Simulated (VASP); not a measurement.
FePt3 (Isoferroplatinum), 4 atoms in the cell. It takes space group Pm-3m (No. 221, cubic). The conventional cell has a = 3.864 Å, b = 3.864 Å, c = 3.864 Å, α = 90.00°, β = 90.00°, γ = 90.00°. Around Pt (site symmetry 4/mmm) lie 8 Pt at 2.73 Å and 4 Fe at 2.73 Å. Fe (site symmetry m-3m) has 12 Pt at 2.73 Å as nearest neighbours. 

| Property | Result |
| --- | --- |
| Program | VASP 6.6.1 |
| Task | band structure |
| Functional | r2SCAN |
| Potentials or basis | VASP PAW PBE potentials, release 64 (Pt, Fe) |
| Cutoff | 520 eV |
| k mesh | 5 × 5 × 5 |
| Occupations | fermi-dirac, width 0.05 eV |
| Spin | collinear spin, ferromagnetic start, spin-orbit coupling |
| Starting moments | [[0.0, 0.0, 0.0], [0.0, 0.0, 0.0], [0.0, 0.0, 0.0], [1.732, 1.732, 1.732]] μB |
| Further INCAR settings | ALGO = Normal; EDIFF = 1e-06 |

Potentials or basis: VASP PAW PBE potentials, release 64 (Pt, Fe).

Launch:

```bash
$ cat potpaw_PBE.64/Pt/POTCAR potpaw_PBE.64/Fe/POTCAR > POTCAR
$ mpirun -np 1 vasp_ncl > vasp.out
```

Hardware: 1 thread of Intel(R) Xeon(R) 6975P-C (Granite Rapids), on a shared host.

**Question.** How long does it take, and how much memory?

**Answer.** Run time: 29 min on 1 thread of Intel(R) Xeon(R) 6975P-C (Granite Rapids), with other jobs on the host, peak memory 0.48 GiB. Counts: scf iterations 90, k points 23.
